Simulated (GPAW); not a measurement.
# TiAs (P6_3/mmc) in GPAW: settings compared

One crystal, TiAs, is run at these levels: LDA, r2SCAN; tasks: equation of state.

Everything below comes from runs of GPAW 26.7.0. Logs are shortened: lines on timing, memory, paths and dates and some standing lists are left out, and cuts for length are marked. The log counts tension as positive stress, the text compression.

## Step 1: The crystal as given

The structure is hexagonal, space group P6_3/mmc (No. 194). The conventional cell has a = 3.680 Å, b = 3.680 Å, c = 6.024 Å, α = 90.00°, β = 90.00°, γ = 120.00°. Around As (site symmetry -6m2) lie 6 Ti at 2.60 Å. Ti (site symmetry -3m) has 6 As at 2.60 Å as nearest neighbours.

The cell is a database's computed one.

## Step 2: Equation of state, LDA

File run.py:

```python
from ase import Atoms
from ase.eos import EquationOfState
from ase.io import Trajectory
from ase.units import GPa
from gpaw import GPAW, PW

atoms = Atoms(['As', 'As', 'Ti', 'Ti'],
              cell=[[3.6801875022, 0.0, 0.0],
                    [-1.8400937511, 3.1871358676, 0.0],
                    [0.0, 0.0, 6.02366704]],
              scaled_positions=[[0.3333333333, 0.6666666667, 0.25],
                                [0.6666666667, 0.3333333333, 0.75],
                                [0.0, 0.0, 0.0],
                                [0.0, 0.0, 0.5]],
              pbc=True)

traj = Trajectory('eos.traj', 'w')
volumes, energies = [], []
for x in [0.94, 0.96, 0.98, 1.0, 1.02, 1.04, 1.06]:
    a = atoms.copy()
    a.set_cell(atoms.cell * x**(1 / 3), scale_atoms=True)
    calc = GPAW(mode=PW(600),
                xc='LDA',
                kpts={'size': (7, 7, 4), 'gamma': True},
                occupations={'name': 'fermi-dirac', 'width': 0.05},
                nbands=33,
                convergence={'density': 1e-05, 'energy': 1e-05},
                maxiter=150,
                txt=f'eos-{x:.2f}.txt')
    a.calc = calc
    energies.append(a.get_potential_energy(force_consistent=True))
    volumes.append(a.get_volume())
    p = -a.get_stress()[:3].mean() / GPa
    calc.write(f'eos-{x:.2f}.gpw')
    traj.write(a)
    print(f'{x:.2f} {volumes[-1]:10.4f} A^3 {energies[-1]:14.6f} eV {p:9.3f} GPa', flush=True)

v0, e0, B = EquationOfState(volumes, energies, eos='birchmurnaghan').fit()
print(f'V0 = {v0:.4f} A^3, E0 = {e0:.6f} eV, B0 = {B / GPa:.2f} GPa')
```

Potentials or basis: the program's PAW data sets (release 1.2.1) made for this functional, pw.

Launch:

```sh
$ OMP_NUM_THREADS=1 python run.py
```

Output:

```text
__  _  _
 | _ |_)|_||  |
 |__||  | ||/\| - 26.7.0

Input parameters:
  mode=PW(ecut=600.0),
  convergence={'density': 1e-05, 'energy': 1e-05},
  kpts=MonkhorstPack(size=(7, 7, 4), gamma=True),
  maxiter=150,
  nbands=33,
  occupations=Occupations(name='fermi-dirac', width=0.05),
  xc=XC(name='LDA')

Diagonalizing LCAO Hamiltonian
Converting LCAO to pw mode

            As

       TiAs

       Ti

Atoms  # Å, Bohr magnetons
|   | symbol |         x |        y |        z |    initial magnetic moments |
|---|--------|-----------|----------|----------|-----------------------------|
| 0 |     As | -0.000000 | 2.081383 | 1.475175 | ( 0.0000,  0.0000,  0.0000) |
| 1 |     As |  1.802530 | 1.040691 | 4.425525 | ( 0.0000,  0.0000,  0.0000) |
| 2 |     Ti |  0.000000 | 0.000000 | 0.000000 | ( 0.0000,  0.0000,  0.0000) |
| 3 |     Ti |  0.000000 | 0.000000 | 2.950350 | ( 0.0000,  0.0000,  0.0000) |

Unit cell  # Å
| periodic |         x |        y |        z |  lengths |     angles |
|----------|-----------|----------|----------|----------|------------|
|      yes |  3.605061 | 0.000000 | 0.000000 | 3.605061 |  90.000000 |
|      yes | -1.802530 | 3.122074 | 0.000000 | 3.605061 |  90.000000 |
|      yes |  0.000000 | 0.000000 | 5.900701 | 5.900701 | 120.000000 |

Number of symmetries: 12
Symmetry operations  # r_c * U_cc + t_c -> r_c
|    | kind |            matrix            |
|----|------|------------------------------|
|  0 |  σ   |  1, 1, 0,  0,-1, 0,  0, 0, 1 |
|  1 |  S6  |  1, 1, 0, -1, 0, 0,  0, 0,-1 |
|  2 |  E   |  1, 0, 0,  0, 1, 0,  0, 0, 1 |
|  3 |  C2  |  1, 0, 0, -1,-1, 0,  0, 0,-1 |
|  4 |  C2  |  0, 1, 0,  1, 0, 0,  0, 0,-1 |
|  5 |  C3  |  0, 1, 0, -1,-1, 0,  0, 0, 1 |
|  6 |  S6  |  0,-1, 0,  1, 1, 0,  0, 0,-1 |
|  7 |  σ   |  0,-1, 0, -1, 0, 0,  0, 0, 1 |
|  8 |  σ   | -1, 0, 0,  1, 1, 0,  0, 0, 1 |
|  9 |  i   | -1, 0, 0,  0,-1, 0,  0, 0,-1 |
| 10 |  C3  | -1,-1, 0,  1, 0, 0,  0, 0, 1 |
| 11 |  C2  | -1,-1, 0,  0, 1, 0,  0, 0,-1 |

BZ-sampling:
  Number of BZ points: 196
  Number of IBZ points: 28

  Monkhorst-Pack size: [7, 7, 4]
  Monkhorst-Pack shift: [0.0, 0.0, 0.125]

K-points  # in reciprocal-cell coordinates
|     |                                coordinates |     weight |
|-----|--------------------------------------------|------------|
|   0 | (  0.00000000,   0.00000000,   0.00000000) | 0.00510204 |
|   1 | (  0.00000000,   0.00000000,   0.25000000) | 0.01020408 |
|   2 | (  0.00000000,   0.00000000,   0.50000000) | 0.00510204 |
|   3 | (  0.14285714,   0.00000000,  -0.25000000) | 0.03061224 |
|   4 | (  0.14285714,   0.00000000,   0.00000000) | 0.03061224 |
|   5 | (  0.14285714,   0.00000000,   0.25000000) | 0.03061224 |
|   6 | (  0.14285714,   0.00000000,   0.50000000) | 0.03061224 |
|   7 | (  0.28571429,  -0.14285714,   0.00000000) | 0.03061224 |
|   8 | (  0.28571429,  -0.14285714,   0.25000000) | 0.06122449 |
|   9 | (  0.28571429,  -0.14285714,   0.50000000) | 0.03061224 |
| ... |                                            |            |
|  27 | (  0.42857143,   0.42857143,   0.50000000) | 0.03061224 |

Plane wave coefficients: 2230
Cutoff: 600.0 eV

Spin-components: 1 (collinear spins)
Bands:           33
Projectors:      22
Spin-degeneracy: 2
Datatype:        complex128

Parallelization:
  kpt:    1
  domain: 1
  band:   1

Density:
  Valence electrons: 34.0
  Components: 1
  Grid points: [21 21 35]
  Charge: 0.0  # |e|

Potential:
  Grid points: [21 21 35]

species:
  As:
    name:    Arsenic
    Z:       33.0
    valence: 5
    core:    28
    charge:  0.0  # [|e|]
    compensation charges:
      type: gauss
      rc: 0.33  # [Å]
      lmax: 2
    cutoffs:
      filter: 1.87  # [Å]
      core: 2.96  # [Å]
    projectors
    | kind |    occ | energy [eV] | rcut [Å] |
    |------|--------|-------------|----------|
    |   4s |  2.000 |     -14.691 |    1.058 |
    |   4p |  3.000 |      -5.342 |    1.058 |
    |    s |        |      12.520 |    1.058 |
    |    p |        |      21.869 |    1.058 |
    |    d |        |       0.000 |    1.058 |

    Using partial waves for As as LCAO basis

  Ti:
    name:    Titanium
    Z:       22.0
    valence: 12
    core:    10
    charge:  0.0  # [|e|]
    compensation charges:
      type: gauss
      rc: 0.38  # [Å]
      lmax: 2
    cutoffs:
      filter: 2.23  # [Å]
      core: 1.02  # [Å]
    projectors
    | kind |    occ | energy [eV] | rcut [Å] |
    |------|--------|-------------|----------|
    |   3s |  2.000 |     -62.257 |    1.270 |
    |   4s |  2.000 |      -4.593 |    1.270 |
    |   3p |  6.000 |     -38.791 |    1.058 |
    |   4p |  0.000 |      -1.536 |    1.058 |
    |   3d |  2.000 |      -4.463 |    1.058 |
    |    d |        |      22.748 |    1.058 |

    Using partial waves for Ti as LCAO basis

Reference energy: -169187.713766  # eV

eigensolver:
  PPCG
  Converge bands: occupied
  niter=2

density mixing:
  MSR1-Mixer
  Pratt-step length: 0.05
  Maximum mixing coefficient: 0.75
  Old densities: 10
  SVD Regularization: 0.005
  Good broyden scale: 1.0
  Trust region scale: 1.0
  Backstep threshold: 4.0
  History deletion threshold: 6.0
  Fourier metric: weight=20.0, sigma=0.015

occupation numbers:
  Fermi-Dirac:
    width: 0.0500  # eV

poisson solver:
  ecut: 4800.0  # eV

xc functional:
  name: None

convergence criteria:
[... 6 lines left out ...]
|iter     | |      energy | eigst |  dens |
|---------|-|-------------|-------|-------|
|iter:   1| |  -30.125542 | +0.26 |       |
|iter:   2| |  -30.022189 | -2.45 | -1.20 |
|iter:   3| |  -29.694872 | -1.81 | -1.25 |
|iter:   4| |  -29.693082 | -3.08 | -1.72 |
|iter:   5| |  -29.687564 | -3.33 | -2.02 |
|iter:   6| |  -29.694153 | -4.18 | -2.50 |
|iter:   7| |  -29.687271 | -4.29 | -2.19 |
|iter:   8| |  -29.687248 | -5.89 | -3.33 |
|iter:   9| |  -29.687248c| -6.66 | -3.69 |
|iter:  10| |  -29.687247c| -7.63c| -4.62 |
|iter:  11| |  -29.687248c| -7.98c| -5.12c|

Converged in 11 steps
Energy contributions relative to reference atoms: (reference = -169187.713766)

Energy contributions:
  Kinetic:          52.512145
  Coulomb:         -48.059582
  Zero:             -0.085764
  External:          0.000000
  Xc:              -34.044371
  Entropy:          -0.019353
  Spinorbit:         0.000000
  ----------------------------
  Free energy:     -29.696924
  Extrapolated:    -29.687248

dipole moment: (-11.497600, -19.914427, -18.819078)  # |e|*Ang

Fermi level: 9.021
Eigenvalues  # (at kpt = [0.000, 0.000, 0.000])
| band index |      eig [eV] | occ [0-2] |
|------------|---------------|-----------|
|          0 |       -47.553 |     2.000 |
|        ... |               |           |
|         10 |         2.857 |     2.000 |
|         11 |         6.049 |     2.000 |
|         12 |         6.049 |     2.000 |
|         13 |         7.586 |     2.000 |
|         14 |         8.787 |     1.982 |
|         15 |         8.787 |     1.982 |
[... 8 lines left out ...]
|         24 |        13.529 |     0.000 |
|         25 |        14.821 |     0.000 |
|        ... |               |           |
|         32 |        22.074 |     0.000 |

No gap
No difference between direct/indirect transitions

Stress tensor  # eV/Ang^3
|        x |        y |         z |
|----------|----------|-----------|
| 0.001444 | 0.000000 |  0.000000 |
| 0.000000 | 0.001444 |  0.000000 |
| 0.000000 | 0.000000 | -0.021439 |

# Writing to eos-0.94.gpw (mode='')
```

It took 3.5 min on 1 thread of Intel Xeon 6975P-C (Granite Rapids), shared host; peak memory 0.37 GiB.

What came out:

```
Equilibrium volume                        : 16.78 Å³/atom
Bulk modulus at fixed shape and positions : 138 GPa
Pressure derivative of the bulk modulus   : 4.4
```

Energy against volume, from the lowest point:
```
volume (Å³/atom)  energy (meV/atom)
          16.603               0.00
          16.957               0.02
          17.310               6.14
          17.663              17.61
          18.017              34.01
          18.370              54.70
          18.723              79.25
```

Caveat: the cell was scaled at fixed shape and fractional positions, which overstates the stiffness of a crystal with free parameters, most of all of layers and chains.

## Step 3: Equation of state, r2SCAN

run.py: that of step 2 with these lines changed.

```diff
@@ -4,2 +4,3 @@
 from ase.units import GPa
+from ase.parallel import parprint
 from gpaw import GPAW, PW
@@ -22,3 +23,3 @@
     calc = GPAW(mode=PW(600),
-                xc='LDA',
+                xc='MGGA_X_R2SCAN+MGGA_C_R2SCAN',
                 kpts={'size': (7, 7, 4), 'gamma': True},
@@ -35,5 +36,5 @@
     traj.write(a)
-    print(f'{x:.2f} {volumes[-1]:10.4f} A^3 {energies[-1]:14.6f} eV {p:9.3f} GPa', flush=True)
+    parprint(f'{x:.2f} {volumes[-1]:10.4f} A^3 {energies[-1]:14.6f} eV {p:9.3f} GPa', flush=True)
 
 v0, e0, B = EquationOfState(volumes, energies, eos='birchmurnaghan').fit()
-print(f'V0 = {v0:.4f} A^3, E0 = {e0:.6f} eV, B0 = {B / GPa:.2f} GPa')
+parprint(f'V0 = {v0:.4f} A^3, E0 = {e0:.6f} eV, B0 = {B / GPa:.2f} GPa')
```

Potentials or basis: GPAW PAW data sets (gpaw-data 1.2.1), pw.

Launch:

```sh
$ OMP_NUM_THREADS=1 mpirun -n 4 gpaw python run.py
```

Output:

```text
__  _  _
 | _ |_)|_||  |
 |__||  | ||/\| - 26.7.0

Input parameters:
  mode=PW(ecut=600.0),
  convergence={'density': 1e-05, 'energy': 1e-05},
  kpts=MonkhorstPack(size=(7, 7, 4), gamma=True),
  maxiter=150,
  nbands=33,
  occupations=Occupations(name='fermi-dirac', width=0.05),
  xc=XC(name='MGGA_X_R2SCAN+MGGA_C_R2SCAN')

Diagonalizing LCAO Hamiltonian
Converting LCAO to pw mode

            As

       TiAs

       Ti

Atoms  # Å, Bohr magnetons
|   | symbol |         x |        y |        z |    initial magnetic moments |
|---|--------|-----------|----------|----------|-----------------------------|
| 0 |     As | -0.000000 | 2.096041 | 1.485564 | ( 0.0000,  0.0000,  0.0000) |
| 1 |     As |  1.815225 | 1.048020 | 4.456692 | ( 0.0000,  0.0000,  0.0000) |
| 2 |     Ti |  0.000000 | 0.000000 | 0.000000 | ( 0.0000,  0.0000,  0.0000) |
| 3 |     Ti |  0.000000 | 0.000000 | 2.971128 | ( 0.0000,  0.0000,  0.0000) |

Unit cell  # Å
| periodic |         x |        y |        z |  lengths |     angles |
|----------|-----------|----------|----------|----------|------------|
|      yes |  3.630449 | 0.000000 | 0.000000 | 3.630449 |  90.000000 |
|      yes | -1.815225 | 3.144061 | 0.000000 | 3.630449 |  90.000000 |
|      yes |  0.000000 | 0.000000 | 5.942256 | 5.942256 | 120.000000 |

Number of symmetries: 12
Symmetry operations  # r_c * U_cc + t_c -> r_c
|    | kind |            matrix            |
|----|------|------------------------------|
|  0 |  σ   |  1, 1, 0,  0,-1, 0,  0, 0, 1 |
|  1 |  S6  |  1, 1, 0, -1, 0, 0,  0, 0,-1 |
|  2 |  E   |  1, 0, 0,  0, 1, 0,  0, 0, 1 |
|  3 |  C2  |  1, 0, 0, -1,-1, 0,  0, 0,-1 |
|  4 |  C2  |  0, 1, 0,  1, 0, 0,  0, 0,-1 |
|  5 |  C3  |  0, 1, 0, -1,-1, 0,  0, 0, 1 |
|  6 |  S6  |  0,-1, 0,  1, 1, 0,  0, 0,-1 |
|  7 |  σ   |  0,-1, 0, -1, 0, 0,  0, 0, 1 |
|  8 |  σ   | -1, 0, 0,  1, 1, 0,  0, 0, 1 |
|  9 |  i   | -1, 0, 0,  0,-1, 0,  0, 0,-1 |
| 10 |  C3  | -1,-1, 0,  1, 0, 0,  0, 0, 1 |
| 11 |  C2  | -1,-1, 0,  0, 1, 0,  0, 0,-1 |

BZ-sampling:
  Number of BZ points: 196
  Number of IBZ points: 28

  Monkhorst-Pack size: [7, 7, 4]
  Monkhorst-Pack shift: [0.0, 0.0, 0.125]

K-points  # in reciprocal-cell coordinates
|     |                                coordinates |     weight |
|-----|--------------------------------------------|------------|
|   0 | (  0.00000000,   0.00000000,   0.00000000) | 0.00510204 |
|   1 | (  0.00000000,   0.00000000,   0.25000000) | 0.01020408 |
|   2 | (  0.00000000,   0.00000000,   0.50000000) | 0.00510204 |
|   3 | (  0.14285714,   0.00000000,  -0.25000000) | 0.03061224 |
|   4 | (  0.14285714,   0.00000000,   0.00000000) | 0.03061224 |
|   5 | (  0.14285714,   0.00000000,   0.25000000) | 0.03061224 |
|   6 | (  0.14285714,   0.00000000,   0.50000000) | 0.03061224 |
|   7 | (  0.28571429,  -0.14285714,   0.00000000) | 0.03061224 |
|   8 | (  0.28571429,  -0.14285714,   0.25000000) | 0.06122449 |
|   9 | (  0.28571429,  -0.14285714,   0.50000000) | 0.03061224 |
| ... |                                            |            |
|  27 | (  0.42857143,   0.42857143,   0.50000000) | 0.03061224 |

Plane wave coefficients: 2276
Cutoff: 600.0 eV

Spin-components: 1 (collinear spins)
Bands:           33
Projectors:      22
Spin-degeneracy: 2
Datatype:        complex128

Parallelization:
  kpt:    4
  domain: 1
  band:   1

Density:
  Valence electrons: 34.0
  Components: 1
  Grid points: [21 21 35]
  Charge: 0.0  # |e|

Potential:
  Grid points: [21 21 35]

species:
  As:
    name:    Arsenic
    Z:       33.0
    valence: 5
    core:    28
    charge:  0.0  # [|e|]
    compensation charges:
      type: gauss
      rc: 0.33  # [Å]
      lmax: 2
    cutoffs:
      filter: 1.87  # [Å]
      core: 2.96  # [Å]
    projectors
    | kind |    occ | energy [eV] | rcut [Å] |
    |------|--------|-------------|----------|
    |   4s |  2.000 |     -14.487 |    1.058 |
    |   4p |  3.000 |      -5.196 |    1.058 |
    |    s |        |      12.725 |    1.058 |
    |    p |        |      22.016 |    1.058 |
    |    d |        |       0.000 |    1.058 |

    Using partial waves for As as LCAO basis

  Ti:
    name:    Titanium
    Z:       22.0
    valence: 12
    core:    10
    charge:  0.0  # [|e|]
    compensation charges:
      type: gauss
      rc: 0.38  # [Å]
      lmax: 2
    cutoffs:
      filter: 2.23  # [Å]
      core: 1.02  # [Å]
    projectors
    | kind |    occ | energy [eV] | rcut [Å] |
    |------|--------|-------------|----------|
    |   3s |  2.000 |     -62.623 |    1.270 |
    |   4s |  2.000 |      -4.466 |    1.270 |
    |   3p |  6.000 |     -38.862 |    1.058 |
    |   4p |  0.000 |      -1.466 |    1.058 |
    |   3d |  2.000 |      -4.258 |    1.058 |
    |    d |        |      22.953 |    1.058 |

    Using partial waves for Ti as LCAO basis

Reference energy: -169453.975764  # eV

eigensolver:
  PPCG
  Converge bands: occupied
  niter=2

density mixing:
  MSR1-Mixer
  Pratt-step length: 0.05
  Maximum mixing coefficient: 0.75
  Old densities: 10
  SVD Regularization: 0.005
  Good broyden scale: 1.0
  Trust region scale: 1.0
  Backstep threshold: 4.0
  History deletion threshold: 6.0
  Fourier metric: weight=20.0, sigma=0.015

occupation numbers:
  Fermi-Dirac:
    width: 0.0500  # eV

poisson solver:
  ecut: 4800.0  # eV

xc functional:
  name: MGGA_X_R2SCAN+MGGA_C_R2SCAN with 2 nearest neighbor stencil

convergence criteria:
[... 6 lines left out ...]
|iter     | |      energy | eigst |  dens |
|---------|-|-------------|-------|-------|
|iter:   1| |  -62.395984 | +0.27 |       |
|iter:   2| |  -53.557155 | -1.62 | -1.18 |
|iter:   3| |  -66.807545 | +0.16 | -1.17 |
|iter:   4| |  -52.781744 | -0.53 | -0.51 |
|iter:   5| |  -53.553069 | -2.10 | -1.58 |
|iter:   6| |  -53.338369 | -2.89 | -1.38 |
|iter:   7| |  -53.297665 | -2.33 | -1.62 |
|iter:   8| |  -53.294627 | -3.72 | -2.24 |
|iter:   9| |  -53.294538 | -4.23 | -2.67 |
|iter:  10| |  -53.294527c| -5.64 | -3.31 |
|iter:  11| |  -53.294527c| -6.13 | -3.62 |
|iter:  12| |  -53.294528c| -7.20 | -4.25 |
|iter:  13| |  -53.294527c| -7.71c| -4.69 |
|iter:  14| |  -53.294527c| -8.34c| -5.47c|

Converged in 14 steps
Energy contributions relative to reference atoms: (reference = -169453.975764)

Energy contributions:
  Kinetic:          47.931391
  Coulomb:         -43.653829
  Zero:             -0.560209
  External:          0.000000
  Xc:              -57.001539
  Entropy:          -0.020683
  Spinorbit:         0.000000
  ----------------------------
  Free energy:     -53.304869
  Extrapolated:    -53.294527

dipole moment: (-11.547164, -20.000275, -18.900199)  # |e|*Ang

Fermi level: 9.210
Eigenvalues  # (at kpt = [0.000, 0.000, 0.000])
| band index |      eig [eV] | occ [0-2] |
|------------|---------------|-----------|
|          0 |       -50.592 |     2.000 |
|        ... |               |           |
|         10 |         2.648 |     2.000 |
|         11 |         5.932 |     2.000 |
|         12 |         5.932 |     2.000 |
|         13 |         7.631 |     2.000 |
|         14 |         9.009 |     1.965 |
|         15 |         9.010 |     1.964 |
[... 8 lines left out ...]
|         24 |        13.928 |     0.000 |
|         25 |        14.883 |     0.000 |
|        ... |               |           |
|         32 |        22.641 |     0.000 |

No gap
No difference between direct/indirect transitions

Stress tensor  # eV/Ang^3
|         x |         y |         z |
|-----------|-----------|-----------|
| -0.027493 |  0.000000 |  0.000000 |
|  0.000000 | -0.027493 |  0.000000 |
|  0.000000 |  0.000000 | -0.045407 |

# Writing to eos-0.96.gpw (mode='')
```

stdout:

```text
0.94    66.4140 A^3     -53.239287 eV     8.667 GPa
0.96    67.8270 A^3     -53.304869 eV     5.362 GPa
0.98    69.2401 A^3     -53.342546 eV     2.386 GPa
1.00    70.6531 A^3     -53.355488 eV    -0.294 GPa
1.02    72.0662 A^3     -53.345530 eV    -2.706 GPa
1.04    73.4793 A^3     -53.316847 eV    -4.872 GPa
1.06    74.8923 A^3     -53.268633 eV    -6.826 GPa
V0 = 70.7360 A^3, E0 = -53.355456 eV, B0 = 125.92 GPa
```

Wall time 4 min (4 MPI ranks of Intel Xeon 6975P-C (Granite Rapids), shared host); peak memory 0.55 GiB.

Results:

- Equilibrium volume: 17.68 Å³/atom (rough: see the caveat)
- Bulk modulus at fixed shape and positions: 126 GPa (rough)

Energy against volume, from the lowest point:
```tsv
volume (Å³/atom)	energy (meV/atom)
16.603	29.05
16.957	12.65
17.310	3.24
17.663	0.00
18.017	2.49
18.370	9.66
18.723	21.71
```

Caveat: the cell was scaled at fixed shape and fractional positions, which overstates the stiffness of a crystal with free parameters, most of all of layers and chains; the PAW data sets were made with another functional, which shifts forces and pressure a little.
